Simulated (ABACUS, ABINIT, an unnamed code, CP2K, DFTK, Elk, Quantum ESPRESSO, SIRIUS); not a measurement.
**The equilibrium volume of GaN**

It takes space group F-43m (No. 216, cubic). Conventional cell: a = 4.507 Å, b = 4.507 Å, c = 4.507 Å, α = 90.00°, β = 90.00°, γ = 90.00°. Around Ga (site symmetry -43m) lie 4 N at 1.95 Å. N (site symmetry -43m) has 4 Ga at 1.95 Å as nearest neighbours.

The cell is a database's computed one, not the measured one.

```tsv
rung	level	program and potentials	cutoff (eV)	k mesh	smearing	task	core time	chip	equilibrium volume (Å³/atom)	notes
GGA + dispersion	PBEsol+D4	unnamed code, all-electron LAPW, scalar-relativistic	-	10 × 10 × 10	fermi-dirac 0.05	relaxation of cell and atoms	41 s	Intel Xeon	11.18	-
LDA	LDA	ABINIT, PseudoDojo NC SR LDA v0.4.1 standard	1143	8 × 8 × 8	fermi-dirac 0.05	relaxation of cell and atoms	-	Arm Neoverse V2	11.04	9 valence electrons an atom on average
GGA	revPBE	unnamed code, all-electron LAPW, scalar-relativistic	-	10 × 10 × 10	fermi-dirac 0.05	relaxation of cell and atoms	1.7 min	AMD EPYC 7571	11.95	-
GGA	PBEsol	ABACUS, PseudoDojo NC SR 0.4.1 PBEsol standard, plane waves	1143	10 × 10 × 10	fermi-dirac 0.05	equation of state	-	Intel Xeon 6975P-C Granite Rapids	11.39	-
LDA	LDA	Quantum ESPRESSO, PseudoDojo 0.4.1 SR LDA standard	1143	10 × 10 × 10	fermi-dirac 0.05	equation of state	-	Arm Neoverse V1	11.04	-
GGA	PBE	ABACUS, unnamed-code NC PBE, plane waves	1252	8 × 8 × 8	fermi-dirac 0.05	relaxation of cell and atoms	-	Intel Xeon Platinum 8259CL Skylake/Cascade Lake	11.78	9 valence electrons an atom on average
GGA	PBE	SIRIUS, PseudoDojo 0.4.1 PBE standard (scalar relativistic)	1152	10 × 10 × 10	fermi-dirac 0.05	equation of state	-	Arm Neoverse V1	(a)	-
GGA	PBEsol	ABINIT, PseudoDojo NC SR PBEsol v0.4 stringent	1551	8 × 8 × 8	fermi-dirac 0.05	relaxation of cell and atoms	-	Arm Neoverse N1	(b)	13 valence electrons an atom on average
LDA	LDA	CP2K, GTH_POTENTIALS Ga GTH-PADE-q13, N GTH-PADE-q5; TZVP-MOLOPT-PBE-GTH basis	-	10 × 10 × 10	fermi-dirac 0.026	equation of state	-	Arm Neoverse V1	11.19	atomic basis
GGA	PBEsol	DFTK, PseudoDojo SR PBEsol 0.4.1 standard (PBEsol)	1143	10 × 10 × 10	fermi-dirac 0.05	equation of state	-	Intel Xeon 6975P-C Granite Rapids	11.39	-
GGA	PBEsol	SIRIUS, all-electron FP-LAPW, apw+lo standard	-	10 × 10 × 10	fermi-dirac 0.05	equation of state	-	AMD EPYC 7571	11.38	-
LDA	LDA	Elk, all-electron APW+lo, large basis	-	10 × 10 × 10	fermi-dirac 0.05	equation of state	-	AMD EPYC 9R45 Zen 5	(c)	-
GGA	PBEsol	Elk, all-electron APW+lo, large basis	-	10 × 10 × 10	fermi-dirac 0.05	equation of state	-	Intel Xeon 6975P-C Granite Rapids	11.38	-
```

Times are single runs on shared hosts and different chips, so they are rough; meshes, cutoffs and the tasks' sizes weigh on the time. All rows: no spin polarisation. Smearing widths are in eV. Meshes differ between rows, which moves values too. Meshes are those of the run's cell of 2 atoms unless a note names another. Relaxations start from the cell shown or near it and stop with a little pressure left. Runs on faulty files, with rough fits or with known faults for this quantity aren't shown. No row holds spin-orbit coupling.

Task: Estimate the values left out from the other rows.

Result: (a) 11.77 Å³/atom; (b) 11.37 Å³/atom; (c) 11.08 Å³/atom.

Quantum ESPRESSO was version 7.5.
